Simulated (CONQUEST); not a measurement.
Set up this calculation in CONQUEST 1.3, as the native input.

```yaml
Task: single point
Functional: PBE
Potentials_or_basis: PseudoDojo NC PBE, DZP, grid cutoff 200 Ha
k_mesh: 6 × 6 × 5
Occupations: fermi-dirac, width 0.05 eV
Spin: no spin polarisation
Solver: diagonalisation
SCF_tolerance: 1e-06
```

Crystal: HgSe.

```
CELL_PARAMETERS angstrom
4.29780 0.00000 0.00000
0.00000 4.29780 0.00000
0.00000 0.00000 6.07800
ATOMIC_POSITIONS crystal
Hg 0.00944 0.00677 0.99851
Hg 0.50944 0.50677 0.49851
Se 0.00518 0.50981 0.24465
Se 0.50518 0.00981 0.74465
```

The cell isn't the ideal one: atoms moved at random, drawn with an rms of 0.05 Å.

The input as run:

Conquest_input

```
IO.Title HgSe
IO.Coordinates coords.dat
IO.FractionalAtomicCoords T
IO.Iprint 2
IO.Iprint_init 1
General.NumberOfSpecies 2
General.PseudopotentialType hamann
AtomMove.TypeOfRun static
AtomMove.FullStress T
Grid.GridCutoff 200
DM.SolutionMethod diagon
Diag.MPMesh T
Diag.GammaCentred T
Diag.MPMeshX 6
Diag.MPMeshY 6
Diag.MPMeshZ 5
Diag.kT 0.00183747
minE.SCTolerance 1e-6
SC.MaxIters 100
IO.AtomChargeOutput T
%block ChemicalSpeciesLabel
1 200.590 Hg
2 78.960 Se
%endblock
```

coords.dat

```
    8.1216555200     0.0000000000     0.0000000000
    0.0000000000     8.1216555200     0.0000000000
    0.0000000000     0.0000000000    11.4857553855
4
  0.0094400000   0.0067650000   0.9985130000 1 T T T
  0.5094400000   0.5067650000   0.4985130000 1 T T T
  0.0051760000   0.5098120000   0.2446480000 2 T T T
  0.5051760000   0.0098120000   0.7446480000 2 T T T
```

Potentials or basis: PseudoDojo NC PBE, DZP, grid cutoff 200 Ha.

The run is started by

```console
$ Conquest
```

It gave:

```json
{
  "Pressure": "5.9 GPa",
  "Largest force": "0.160 eV/Å",
  "Band gap on the k mesh": "none (metal or under the smearing width)",
  "Mulliken charges": "Hg +0.51; Se -0.51 e"
}
```

Caveat: Mulliken charges move with the basis; the basis of atomic orbitals isn't converged, which shifts pressures, moduli and gaps.

It took 34 s on 1 thread of AMD EPYC 9R45 (Zen 5), with other jobs on the host, peak memory 1.3 GiB.
